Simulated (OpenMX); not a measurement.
# W (Im-3m) in OpenMX: equation of state

How stiff is W in PBE, and what volume does it want? The cell is scaled to several volumes.

All numbers are computed with OpenMX 3.8.5; they aren't measurements. Logs are shortened: lines on timing, memory, paths and dates and some standing lists are left out, and cuts for length are marked.

## 1. Starting point

Symmetry: Im-3m, No. 229, cubic system. Conventional cell: a = 3.165 Å, b = 3.165 Å, c = 3.165 Å, α = 90.00°, β = 90.00°, γ = 90.00°. Around W (site symmetry m-3m) lie 8 W at 2.74 Å.

## 2. Single point, PBE, 15.53 Å³/atom (volume scaled by 0.98)

The input, W.dat:

```
System.CurrrentDirectory             ./
System.Name                          W
DATA.PATH                            ./DFT_DATA13
level.of.stdout                      1
level.of.fileout                     0
Species.Number                       1
<Definition.of.Atomic.Species
  W   W7.0-s3p2d2f1          W_PBE13
Definition.of.Atomic.Species>

Atoms.Number                         1
Atoms.SpeciesAndCoordinates.Unit     FRAC
<Atoms.SpeciesAndCoordinates
    1  W     0.0000000000    0.0000000000    0.0000000000   6.000  6.000
Atoms.SpeciesAndCoordinates>

Atoms.UnitVectors.Unit               Ang
<Atoms.UnitVectors
    -1.5717249149    1.5717249149    1.5717249149
     1.5717249149   -1.5717249149    1.5717249149
     1.5717249149    1.5717249149   -1.5717249149
Atoms.UnitVectors>

scf.XcType                           GGA-PBE
scf.SpinPolarization                 off
scf.ElectronicTemperature            580.226
scf.maxIter                          100
scf.EigenvalueSolver                 band
scf.Kgrid                            13 13 13
scf.Mixing.Type                      rmm-diisk
scf.Init.Mixing.Weight               0.05
scf.Min.Mixing.Weight                0.001
scf.Max.Mixing.Weight                0.3
scf.Mixing.History                   25
scf.Mixing.StartPulay                8
scf.criterion                        1.0e-8
MD.Type                              nomd
scf.Ngrid                            27 27 27
scf.energycutoff                     400.0
```

Potentials or basis: OpenMX 2013 PBE set, W7.0-s3p2d2f1, fixed grid of 27 × 27 × 27 points.

The run is started by

```console
openmx W.dat -nt 1 > W.std
```

W.out:

```text
Required cutoff energy (Ryd) for 3D-grids = 407.7994
      Used cutoff energy (Ryd) for 3D-grids = 407.7994, 407.7994, 407.7994
  Num. of grids of a-, b-, and c-axes = 27, 27, 27

  Num.Grid1.    27
  Num.Grid2.    27
  Num.Grid3.    27

  Cell_Volume =    104.805991657550 (Bohr^3)
  GridVol     =      0.005324696015 (Bohr^3)
  Cell vectors (bohr) of the grid cell (gtv)
    gtv_a = -0.110004793281,  0.110004793281,  0.110004793281
    gtv_b =  0.110004793281, -0.110004793281,  0.110004793281
    gtv_c =  0.110004793281,  0.110004793281, -0.110004793281
    |gtv_a| =  0.190533891039
    |gtv_b| =  0.190533891039
    |gtv_c| =  0.190533891039

***********************************************************

***********************************************************
                  SCF history at MD= 1
***********************************************************

   SCF=   1  NormRD=  1.000000000000  Uele= -11.523379997887
   SCF=   2  NormRD=  0.600056309039  Uele= -11.546671857117
   SCF=   3  NormRD=  0.540398457318  Uele= -11.578566946440
   SCF=   4  NormRD=  0.337532777750  Uele= -11.687145274914
   SCF=   5  NormRD=  0.216719419101  Uele= -11.748149331925
   SCF=   6  NormRD=  0.142852815998  Uele= -11.782321209028
   SCF=   7  NormRD=  0.096241126822  Uele= -11.801442296889
   SCF=   8  NormRD=  0.065900181348  Uele= -11.812147746918
   SCF=   9  NormRD=  0.003955969644  Uele= -11.826451933028
   SCF=  10  NormRD=  0.000120172891  Uele= -11.826028687168
   SCF=  11  NormRD=  0.000003924463  Uele= -11.826035065723
   SCF=  12  NormRD=  0.000001099450  Uele= -11.826032491842
   SCF=  13  NormRD=  0.000000245236  Uele= -11.826032918432
   SCF=  14  NormRD=  0.000000114252  Uele= -11.826032986746
   SCF=  15  NormRD=  0.000000007546  Uele= -11.826033042887
   SCF=  16  NormRD=  0.000000000150  Uele= -11.826033046778

***********************************************************
        Total energy (Hartree) at MD = 1
***********************************************************

  Uele.        -11.826033046778

  Ukin.         17.920178981130
  UH0.        -854.962760103755
  UH1.           0.008373223685
  Una.         -19.967433137301
  Unl.          -0.347533348444
  Uxc0.         -7.725662292064
  Uxc1.         -7.725662292064
  Ucore.       818.865092176015
  Uhub.          0.000000000000
  Ucs.           0.000000000000
  Uzs.           0.000000000000
  Uzo.           0.000000000000
  Uef.           0.000000000000
  UvdW           0.000000000000
  Utot.        -53.935406792798

  Note:
[... 19 lines left out ...]
  (see also PRB 72, 045121(2005) for the energy contributions)

  Chemical potential (Hartree)      -0.225583294994

***********************************************************
           Eigenvalues (Hartree) of SCF KS-eq.
***********************************************************

   Chemical Potential (Hatree) =  -0.22558329499354
   Number of States            =  11.99999999999999
   Eigenvalues
              Up-spin           Down-spin

   kloop=0
   k1=  -0.46154 k2=  -0.46154 k3=  -0.46154

    1   -1.63212966647647  -1.63212966647647
    2   -1.63212953512703  -1.63212953512703
    3   -1.62795275929490  -1.62795275929490
    4   -0.43641531720910  -0.43641531720910
    5   -0.43641518428646  -0.43641518428646
    6   -0.12127859395642  -0.12127859395642
    7   -0.05332569409070  -0.05332569409070
    8   -0.05332381882087  -0.05332381882087
    9    0.11812588155297   0.11812588155297
   10    0.11812837168839   0.11812837168839
   11    0.12590703239148   0.12590703239148
   12    0.55258071568802   0.55258071568802
   13    0.66885941582167   0.66885941582167
   14    0.66885977644214   0.66885977644214
   [... 12 higher levels ...]

   kloop=1
   k1=  -0.46154 k2=  -0.46154 k3=  -0.38461

    1   -1.63428513952965  -1.63428513952965
    2   -1.62949040154433  -1.62949040154433
    3   -1.62152714128707  -1.62152714128707
    4   -0.42007525146375  -0.42007525146375
    5   -0.41269472509247  -0.41269472509247
    6   -0.20390413614522  -0.20390413614522
    7   -0.11890142485978  -0.11890142485978
    8   -0.04810881003477  -0.04810881003477
    9    0.11161133126822   0.11161133126822
   10    0.13612325069408   0.13612325069408
   11    0.20180548478072   0.20180548478072
   12    0.59275406976369   0.59275406976369
   13    0.61869852834119   0.61869852834119
   14    0.67856429532128   0.67856429532128
   [... 12 higher levels ...]

   [... 1096 further k-points ...]

   kloop=1098
   k1=   0.00000 k2=  -0.00000 k3=   0.00000

    1   -1.59501423106799  -1.59501423106799
    2   -1.59501418899956  -1.59501418899956
    3   -1.59494467367988  -1.59494467367988
    4   -0.58356955120241  -0.58356955120241
    5   -0.27387358606314  -0.27387358606314
    6   -0.27286418301027  -0.27286418301027
    7   -0.27286412692692  -0.27286412692692
    8   -0.13998540589695  -0.13998540589695
    9   -0.13998540300764  -0.13998540300764
   10    0.29294231307737   0.29294231307737
   11    0.29294235844719   0.29294235844719
   12    0.29298675485786   0.29298675485786
   13    1.00864983825398   1.00864983825398
   14    1.00881077654877   1.00881077654877
   [... 12 higher levels ...]

***********************************************************
                   Mulliken populations
***********************************************************

  Total spin moment (muB)   0.000000000

                    Up spin      Down spin     Sum           Diff
      1    W      6.000000000  6.000000000  12.000000000   0.000000000

 Sum of MulP: up   =     6.00000 down          =     6.00000
              total=    12.00000 ideal(neutral)=    12.00000

  Decomposed Mulliken populations

    1    W          Up spin      Down spin     Sum           Diff
            multiple
  s           0    0.319363750  0.319363750   0.638727500   0.000000000
   sum over m      0.319363750  0.319363750   0.638727500   0.000000000
  s           1    0.004294878  0.004294878   0.008589755   0.000000000
   sum over m      0.004294878  0.004294878   0.008589755   0.000000000
  s           2   -0.000563513 -0.000563513  -0.001127025   0.000000000
   sum over m     -0.000563513 -0.000563513  -0.001127025   0.000000000
   sum over m+mul  0.323095115  0.323095115   0.646190230   0.000000000
  px          0    0.991675870  0.991675870   1.983351741   0.000000000
  py          0    0.991675871  0.991675871   1.983351742   0.000000000
  pz          0    0.991675869  0.991675869   1.983351738   0.000000000
   sum over m      2.975027610  2.975027610   5.950055221   0.000000000
  px          1    0.134144562  0.134144562   0.268289124   0.000000000
  py          1    0.134144570  0.134144570   0.268289140   0.000000000
  pz          1    0.134144564  0.134144564   0.268289128   0.000000000
   sum over m      0.402433696  0.402433696   0.804867392   0.000000000
   sum over m+mul  3.377461306  3.377461306   6.754922612   0.000000000
  d3z^2-r^2   0    0.373044453  0.373044453   0.746088906   0.000000000
  dx^2-y^2    0    0.373044450  0.373044450   0.746088899   0.000000000
  dxy         0    0.504247214  0.504247214   1.008494427   0.000000000
  dxz         0    0.504247163  0.504247163   1.008494326   0.000000000
  dyz         0    0.504247185  0.504247185   1.008494369   0.000000000
   sum over m      2.258830464  2.258830464   4.517660927   0.000000000
  d3z^2-r^2   1   -0.034357620 -0.034357620  -0.068715239   0.000000000
  dx^2-y^2    1   -0.034357646 -0.034357646  -0.068715291   0.000000000
  dxy         1   -0.021865957 -0.021865957  -0.043731914   0.000000000
  dxz         1   -0.021865985 -0.021865985  -0.043731969   0.000000000
  dyz         1   -0.021865973 -0.021865973  -0.043731947   0.000000000
   sum over m     -0.134313180 -0.134313180  -0.268626360   0.000000000
   sum over m+mul  2.124517283  2.124517283   4.249034567   0.000000000
  f5z^2-3r^2  0    0.016933628  0.016933628   0.033867256   0.000000000
  f5xz^2-xr^2 0    0.030174468  0.030174468   0.060348936   0.000000000
  f5yz^2-yr^2 0    0.030174486  0.030174486   0.060348972   0.000000000
  fzx^2-zy^2  0    0.038118957  0.038118957   0.076237915   0.000000000
  fxyz        0    0.009768533  0.009768533   0.019537067   0.000000000
  fx^3-3*xy^2 0    0.024878108  0.024878108   0.049756216   0.000000000
  f3yx^2-y^3  0    0.024878114  0.024878114   0.049756229   0.000000000
   sum over m      0.174926295  0.174926295   0.349852591   0.000000000
   sum over m+mul  0.174926295  0.174926295   0.349852591   0.000000000

***********************************************************
       xyz-coordinates (Ang) and forces (Hartree/Bohr)
***********************************************************

<coordinates.forces
  1
    1     W     0.00000   0.00000   0.00000   0.000000000000  0.000000000000  0.000000000000
coordinates.forces>

***********************************************************
       Fractional coordinates of the final structure
***********************************************************

     1      W     0.00000000000000   0.00000000000000   0.00000000000000
```

It took 79 s on 1 thread of Arm Neoverse V2, shared host; peak memory 0.55 GiB.

Results:

```yaml
Free_energy: -1467.6589 eV
Band_gap_on_the_k_mesh: none (metal or under the smearing width)
```

Caveat: the basis of atomic orbitals isn't converged, which shifts pressures, moduli and gaps.

## 3. Single point, PBE, 16.16 Å³/atom (volume scaled by 1.02)

W.dat, as its differences from that of step 2:

```diff
@@ -18,5 +18,5 @@
 <Atoms.UnitVectors
-    -1.5717249149    1.5717249149    1.5717249149
-     1.5717249149   -1.5717249149    1.5717249149
-     1.5717249149    1.5717249149   -1.5717249149
+    -1.5928244114    1.5928244114    1.5928244114
+     1.5928244114   -1.5928244114    1.5928244114
+     1.5928244114    1.5928244114   -1.5928244114
 Atoms.UnitVectors>
```

Potentials or basis: OpenMX 2013 PBE set, W7.0-s3p2d2f1, fixed grid of 27 × 27 × 27 points.

The run is started by

```console
openmx W.dat -nt 1 > W.std
```

Run time: 79 s. Hardware: 1 thread of Arm Neoverse V2, shared host; peak memory 0.54 GiB.

The run converged. Its results:

```yaml
Free_energy: -1467.6839 eV
Band_gap_on_the_k_mesh: none (metal or under the smearing width)
```

Caveat: the basis of atomic orbitals isn't converged, which shifts pressures, moduli and gaps.

[end of part 1 of 2]
